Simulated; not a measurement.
# Fe3Ge (Fm-3m) on spinors, without spin–orbit coupling

```
CELL_PARAMETERS angstrom
0.00000 2.87559 2.87559
2.87559 0.00000 2.87559
2.87559 2.87559 0.00000
ATOMIC_POSITIONS crystal
Fe 0.50000 0.50000 0.50000
Fe 0.25000 0.25000 0.25000
Fe 0.75000 0.75000 0.75000
Ge 0.00000 0.00000 0.00000
```

The geometry is a structure from the Materials Project, held fixed and not relaxed.

Settings: PBE, 10×10×10 k mesh, Fermi–Dirac smearing of 0.05 eV. PAW means the program on its default frozen-core files. Site moments are integrated in spheres about the atoms. Start moments (μB): Fe1 2.6, Fe2 1.7, Fe3 1.7.

The runs use spinors without spin–orbit coupling, and in-plane angles count from x. Energies count from the run that starts parallel.

```csv
state,ΔF PAW (meV/atom),"largest moment, PAW (μB)","size of M, PAW (μB/cell)",directions kept
parallel moments on spinors,0.0,2.55,5.71,yes
"in-plane start at Fe1 0°, Fe2 120°, Fe3 240°",0.0,2.55,5.71,no
start Fe1↑ Fe2↓ Fe3↓ on spinors,0.0,2.55,5.71,no
```

For the state «in-plane start at Fe1 0°, Fe2 120°, Fe3 240°», by PAW: Site moments (μB): Fe1 (2.55, 0.00, 0.00); Fe2 (1.66, 0.00, 0.00); Fe3 (1.66, 0.00, 0.00); Ge4 (-0.05, 0.00, 0.00). Cell moment 5.71 μB.

Energy differences of a meV or two per atom are within the error of mesh and smearing.

The runs typed with the search for lower states off end where their start leads. The magnetic state is the one that this cell and start allow. It needn't be the compound's measured order, which may need a larger cell or be absent.

Run times: 3 timed runs behind this (inputs of 4 atoms) took 50 s to 4 min of wall time each, on 2 threads of Arm Neoverse V1. Launch command: `dft run input.yaml --threads 2 --pin off --max-ram 6144MiB --backend cpu --events-out ev --progress --plain --runs-dir out`. The hosts were shared, and the program was a development build.
